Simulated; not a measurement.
The same calculation of NbRu (distorted cell) as a Python script and as an input file (unnamed code through its Python package).

The script, `run_scf.py`:
```python
# -*- coding: utf-8 -*-
from pathlib import Path
import json
import sys

import dft as az
import numpy as np

config = {
    "xc": "pbesol",
    "cutoff": 420,
}

system = (
    az.Lattice.of((3.184, 0.0, 0.0), (0.0, 3.184, 0.0), (0.0, 0.0, 3.184))
    .atom("Nb", (0.99613, 0.99533, 0.99082))
    .atom("Ru", (0.50758, 0.49514, 0.50351))
)

job = (
    system.calculation()
    .functional(config["xc"])
    .basis(config["cutoff"])
    .kpoints(6)
    .occupations(az.OccupationsMethod.COLD, width=100 * az.meV)
    .compute(density=True, potential=True, electron_localization_function=True, output_files={"volumetric_format": "npy"})
)
try:
    outcome = job.run()
except az.NonConvergedError as error:
    sys.exit(f"no convergence: {error}")
except az.RefusalError as error:
    sys.exit(f"input refused: {error}")
rep = outcome.report

n_atoms = len(rep["lattice"]["sites"])
print("F =", round(rep["free_energy_ev"], 4), "eV for", n_atoms, "atoms")
print("E(sigma -> 0) =", round(rep["energy_sigma0_ev"], 4), "eV, TS =", round(rep["entropy_ts_ev"], 5), "eV")
print("closed by", rep["closed_by"], "after", rep["n_iterations"], "iterations")

keep = ["free_energy_ev", "energy_sigma0_ev", "fermi_energy_ev", "n_iterations", "converged", "magnetization_mub", "n_kpoints"]
with open("nbru.json", "w") as handle:
    json.dump({key: rep[key] for key in keep}, handle, indent=1)

rho = outcome.density()
total = sum(ch.density_e_per_ang3 for ch in rho.channels[:2]) if len(rho.channels) < 3 else rho.channels[0].density_e_per_ang3
print("grid", rho.dims, "electrons", round(float(total.mean() * rho.cell_volume_ang3), 4))
profile = total.mean(axis=(1, 2))
print("planar average along grid axis 0 (e/A^3):")
print(np.array2string(profile[:: max(len(profile) // 16, 1)], precision=4))

folder = Path(outcome.write_results("fields"))
print("densities in e/A^3, potentials in eV, ELF without unit")
for name in sorted(p.name for p in folder.glob("*.npy")):
    field = np.load(folder / name)
    print(f"{name:16s} {str(field.shape):16s} min {field.min():10.4f}  mean {field.mean():10.4f}  max {field.max():10.4f}")
```

```console
$ python run_scf.py
F = -10312.1919 eV for 2 atoms
E(sigma -> 0) = -10312.1899 eV, TS = 0.00598 eV
closed by deck_thresholds after 6 iterations
grid (24, 24, 24) electrons 29.0
planar average along grid axis 0 (e/A^3):
[1.0176 0.9923 0.9179 0.7913 0.6428 0.5248 0.4868 0.5606 0.7421 0.9858
 1.2172 1.3712 1.431  1.4057 1.2902 1.087  0.8461 0.6479 0.5538 0.5797
 0.692  0.8313 0.9434 1.0035]
densities in e/A^3, potentials in eV, ELF without unit
elf.npy          (24, 24, 24)     min     0.0947  mean     0.3452  max     0.7808
rho.npy          (24, 24, 24)     min     0.2092  mean     0.8984  max    10.1240
v_es.npy         (24, 24, 24)     min  -105.5433  mean     7.5148  max    22.1143
v_tot.npy        (24, 24, 24)     min  -132.5006  mean    -5.5989  max    11.9113
```

`input.yaml`:
```yaml
crystal:
  lattice:
    - [3.184, 0.0, 0.0]
    - [0.0, 3.184, 0.0]
    - [0.0, 0.0, 3.184]
  atoms:
    - { symbol: Nb, position: [0.99613, 0.99533, 0.99082] }
    - { symbol: Ru, position: [0.50758, 0.49514, 0.50351] }
basis:
  ecutwfc: 420.0
kpoints:
  mp_grid:
    grid: [6, 6, 6]
hamiltonian:
  xc: pbesol
scf:
  occupations:
    method: cold
    width: 0.1
output:
  write_density: true
  write_potential: true
  volumetric_format: npy
  elf: true
```

Caveats:
- Total energies depend on the potentials; only differences at equal settings carry meaning. A total without «per atom» is that of the cell as typed.
- The mesh is modest for a metal, so energies can be off by several to tens of meV an atom and pressures by half a GPa or more; differences at equal mesh fare better.
- This is a high-temperature or high-pressure form, not the ambient phase.
- Densities and potentials on the grid are those of the valence electrons, and inside the cores they hang on the potentials used.
- The cell is a database structure, distorted on purpose.
- Run time: 7.3 s on 1 thread of Arm Neoverse V1 (shared host), peak memory 0.43 GiB.

(A comment or docstring line of the script was reworded after the run, the code is as it ran; lines on the test bed's own set-up are left out of the output.)
